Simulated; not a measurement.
Theory: DFT PBE, scalar-relativistic, plane waves, PAW. All cells share a 420 eV cutoff and Γ-centred k meshes spaced at most about 0.3 Å⁻¹ (about 0.25 or finer for metals, 2π included). No spin polarisation in the final relaxations.

All energies are static (0 K, no zero-point motion).

Two forms of Hf3Te2 were relaxed alike.

A. Space group P4/mmm (No. 123), tetragonal, a = 5.177 Å, c = 8.420 Å. Hf on a site of symmetry 4/mmm is surrounded by 4 Hf at 2.59 Å and 8 Te at 4.10 Å; around Hf on a site of symmetry mmm lie 2 Hf at 2.59 Å and 4 Te at 3.17 Å; around Te lie 4 Hf at 3.17 Å, 1 Te at 3.67 Å and 4 Hf at 4.10 Å.

B. Space group Pmmm (No. 47), orthorhombic, a = 3.540 Å, b = 5.653 Å, c = 6.538 Å. Hf on a site of symmetry m2m has 1 Hf at 2.74 Å, 4 Te at 2.89 Å, 1 Hf at 2.91 Å, 2 Hf at 3.54 Å and 4 Hf at 3.96 Å; Hf on a site of symmetry mmm is surrounded by 4 Te at 3.21 Å, 2 Hf at 3.54 Å and 8 Hf at 3.96 Å; Te is surrounded by 4 Hf at 2.89 Å, 1 Te at 3.02 Å, 2 Hf at 3.21 Å and 3 Te at 3.52–3.54 Å.

Task: Which form is favoured at zero pressure, and by what margin per atom?

Result: B is lower, by 0.53 eV/atom. A has space group P4/mmm (No. 123), 45.1 Å³/atom and no gap on its mesh; B has space group Pmmm (No. 47), 26.2 Å³/atom and no gap. Counting Te atoms around Hf (those within 1.25 times the shortest such distance or 1.15 times the sum of covalent radii; the shortest distance is added where it is long for a bond; a slash parts the counts of unlike sites), A has Hf 4/8 from 4.1 Å and B has Hf 4. B holds Te–Te pairs (shortest 3.02 Å); in A the shortest Te–Te distance is 3.67 Å. Even the lower one lies +0.13 eV/atom against the reference forms of the elements (uncorrected), so neither is stable at this level. Both come from invented guesses. A third cell relaxed alike, in I4/mmm (a Materials Project cell), lies 0.74 eV/atom below the lower of the two.

No dispersion correction is applied, so the spacing and binding between layers, chains or molecules are poorly described (P4/mmm), and this can change margins and order among such cells. These runs have no spin–orbit coupling, which can matter for Hf and Te. Cells relaxed within their symmetry can be saddle points.

Run times: 3 of the runs behind this (PBE cell relaxation; inputs of 5 atoms) took 61 s to 7 min of wall time each, on one thread of Intel Xeon 6975P-C (Granite Rapids). Launch command: `dft run input.yaml --threads 1 --pin off --max-ram 2560MiB --backend cpu --events-out ev --progress --plain --runs-dir out`. The hosts were shared, and the program was a development build.
